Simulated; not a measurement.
# How fast does O move in TiC?

These are results of DFT PBE, scalar-relativistic, plane waves, PAW, not measurements. (420 eV cutoff, 5×5×5 k-mesh, Gaussian smearing of 0.10 eV, no spin polarisation)

Host crystal, relaxed:

```yaml
crystal:
  lattice:
    - [0.00000, 2.16639, 2.16639]
    - [2.16639, 0.00000, 2.16639]
    - [2.16639, 2.16639, 0.00000]
  atoms:
    - { symbol: Ti, position: [0.00000, 0.00000, 0.00000] }
    - { symbol: C, position: [0.50000, 0.50000, 0.50000] }
```

In a supercell of 16 host sites, interstitial O hops to an equivalent place, moving 2.17 Å. Climbing-image nudged elastic band at fixed cell; the order of the saddle wasn't checked, and the small cell leaves errors of about a tenth of an eV.

```tsv
image	path (Å)	E − E(0) (eV)
0	0.00	0.000
1	0.40	0.324
2	0.80	0.793
3	1.20	1.176
4	1.60	0.793
5	2.00	0.324
6	2.41	0.000
```

Question: What are the barriers forward and back, and what attempt frequency does the shape suggest?

Answer: Forward 1.18 eV, back 1.18 eV, the ends being level. For a sinusoidal profile E_b sin²(πx/l), with the O atom alone moving, ν = (1/l)√(E_b/2m) = 8.7×10¹² s⁻¹, within an order of magnitude of the customary 10¹³ s⁻¹; a true prefactor needs the vibrations at the minimum and at the saddle.

Question: With ν = 10¹³ s⁻¹, give the forward jump rate along this one path, the wait 1/k for that jump, the diffusivity D ≈ l²k and the distance √(Dt) covered in an hour at 300, 600 and 1000 K, taking the host as solid throughout.

Answer: k = ν exp(−E_b/k_BT):
```
T (K) k (1/s) wait (s) D (cm²/s)  √(Dt) in 1 h (nm)
  300  1.8×10⁻⁷   5.6×10⁶  8.4×10⁻²³           5.5×10⁻³
  600      1335  7.5×10⁻⁴  6.3×10⁻¹³                475
 1000   1.2×10⁷  8.4×10⁻⁸   5.6×10⁻⁹            4.5×10⁴
```

D = l²k holds for six equivalent jumps in three dimensions (z l²k/6) and is a scale otherwise. Long-range transport needs a connected net of such jumps, and traps slow it. D is that of an interstitial already there. An error of 0.1 eV in the barrier changes k by a factor of 48 at 300 K and 3.2 at 1000 K.

Cost: 1 run of about 29 core-minutes, on Intel Xeon Platinum 8488C (Sapphire Rapids) (shared hosts).